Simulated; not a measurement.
In2Au:

```xyz
3
Lattice="0.0000 3.2510 3.2510 3.2510 0.0000 3.2510 3.2510 3.2510 0.0000" Properties=species:S:1:pos:R:3 pbc="T T T"
Au    0.0000    0.0000    0.0000
In    4.8765    4.8765    4.8765
In    1.6255    1.6255    1.6255
```

Base run:

```yaml
Program: an electronic-structure code
Functional: r2SCAN
Potentials_or_basis: built-in PAW
Cutoff: 500 eV
Density_cutoff: 2000 eV
k_mesh: 7 × 7 × 7
Occupations: fermi-dirac, width 0.05 eV
Spin: no spin polarisation
```

Its results: band gap on the k mesh none (metal or under the smearing width); pressure 2.5 GPa.

Question: The run is repeated on the same cell with these changes: functional from r2SCAN to LDA; cutoff from 500 eV to 420 eV; density cutoff from 2000 eV to 1680 eV. What comes out?

Answer: Band gap on the k mesh none (metal or under the smearing width); pressure -0.8 GPa.

Caveats: the PAW data sets come from PBE, with cores solved anew for the run's functional, which leaves a small shift of forces and pressure.

Not every run made on this cell is shown here.

Wall times with 3 atoms in the input: LDA band structure, 4.5 s on 2 threads of Arm Neoverse V1; r2SCAN band structure, 8.1 s on 2 threads of Arm Neoverse V2. The times give a sense of scale, and aren't a controlled comparison. The hosts were shared with other jobs. The program was a development build.
